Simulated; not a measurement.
A plane-wave DFT run (scalar-relativistic PAW potentials unless the input names others): input and command.

```yaml
crystal:
  lattice:
    - [-2.9061169572, 2.9061169572, 2.6861139512]
    - [2.9061169572, -2.9061169572, 2.6861139512]
    - [2.9061169572, 2.9061169572, -2.6861139512]
  atoms:
    - { symbol: Rb, position: [0.0, 0.0, 0.0] }
basis:
  ecutwfc: 420
kpoints:
  mp_grid: { grid: [0, 10, 10] }
hamiltonian:
  xc: lda
scf:
  occupations: { method: gaussian, width: 0.1 }
  max_iter: 75
output:
  forces: true
  eigenvalues: true
  stress: true
```

```bash
dft run input.yaml --threads 1 --pin off --max-ram 1331MiB --backend cpu --events-out ev --progress --plain --runs-dir out
```

Task: What is wrong with this input?

Result: The program refuses it, because of a mesh with a zero (kpoints.mp_grid.grid: [10, 10, 10] → [0, 10, 10]). With the sound run's settings it is accepted.

Abridged log:
```
Error: invalid value for `kpoints.mp_grid.grid`: each dimension must be in 1..=255
```